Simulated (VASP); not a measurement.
# MnSe: relaxation of cell and atoms with r2SCAN

MnSe:

```xyz
2
Lattice="0.0000 2.7200 2.7200 2.7200 0.0000 2.7200 2.7200 2.7200 0.0000" Properties=species:S:1:pos:R:3 pbc="T T T"
Mn    0.0000    0.0000    0.0000
Se    2.7200    2.7200    2.7200
```

```
Program                : VASP 6.6.1
Task                   : relaxation of cell and atoms
Functional             : r2SCAN
Potentials or basis    : VASP PAW PBE potentials, release 64 (Mn_pv, Se)
Cutoff                 : 600 eV
k mesh                 : 12 × 12 × 12
Occupations            : methfessel-paxton, width 0.1 eV
Spin                   : collinear spin, ferromagnetic start
Starting moments       : [4.0, 0.0] μB
Further INCAR settings : ALGO = Normal; EDIFF = 1e-06; AMIX = 0.2; BMIX = 0.0001; IBRION = 2; EDIFFG = -0.01; NSW = 90; ISIF = 3
```

| Item | Value |
| --- | --- |
| Relaxed volume | 20.48 Å³/atom |
| Relaxed cell | a = 3.869 Å, b = 3.869 Å, c = 3.869 Å, α = 60.00°, β = 60.00°, γ = 60.00° |
| Space group after relaxing (to 0.05 Å) | Fm-3m (No. 225) |
| Energy gained by relaxing | 1.4 meV/atom |
| Ionic steps | 3 |
| Pressure after relaxing | 0.0 GPa |
| Band gap on the k mesh | 0.04 eV, indirect (least direct gap 1.63 eV) |
| Net moment | 5.00 μB per cell |
| Site moments | Mn +4.52; Se +0.13 μB |
| Valence electrons inside the program's atomic spheres | Mn 11.25; Se 3.96 |

Step by step:
| step | energy change (eV) | largest force (eV/Å) | pressure (GPa) | volume (Å³) |
| --- | --- | --- | --- | --- |
| 1 | 0.0000 | 0.0000 | 1.29 | 40.25 |
| 2 | -0.0024 | 0.0000 | -0.38 | 41.20 |
| 3 | -0.0027 | 0.0000 | 0.03 | 40.95 |

Final structure:
```
Mn Se
1.0
     0.00000    2.73580    2.73580
     2.73580    0.00000    2.73580
     2.73580    2.73580    0.00000
Mn Se
1 1
Direct
  0.00000 0.00000 0.00000
  0.50000 0.50000 0.50000
```

Levels at points of the mesh, in eV from the valence-band top:
Spin up:
| k point | band 8 | band 9 | band 10 | band 11 | band 12 | band 13 | band 14 | band 15 |
| --- | --- | --- | --- | --- | --- | --- | --- | --- |
| (0.00, 0.00, 0.00) | -4.11 | -4.11 | -1.58 | -1.58 | -1.58 | 1.35 | 8.52 | 8.52 |
| (0.50, 0.00, 0.00) | -3.84 | -3.84 | -3.45 | 0.00 | 0.00 | 2.87 | 5.25 | 5.25 |
| (0.50, 0.50, 0.00) | -3.74 | -3.74 | -3.33 | -3.31 | -3.31 | 0.36 | 5.15 | 10.90 |
Spin down:
```csv
k point,band 4,band 5,band 6,band 7,band 8,band 9,band 10,band 11
"(0.00, 0.00, 0.00)",-14.67,-1.32,-1.32,-1.32,1.07,1.07,1.11,1.11
"(0.50, 0.00, 0.00)",-13.54,-6.16,-2.93,-2.93,2.00,2.00,2.15,3.63
"(0.50, 0.50, 0.00)",-13.35,-5.41,-3.00,-3.00,0.04,1.47,2.03,2.24
```

Wall time 9.8 min on 1 thread of Intel(R) Xeon(R) Platinum 8259CL CPU @ 2.50GHz (Skylake/Cascade Lake), on a shared host, peak memory 0.29 GiB.

Caveat: the PAW data sets were made with another functional, which shifts forces and pressure a little; a cell with one magnetic atom can't hold antiferromagnetic order, which such compounds often take. r2SCAN opens gaps a little over a GGA but as a rule still falls short of measured ones.
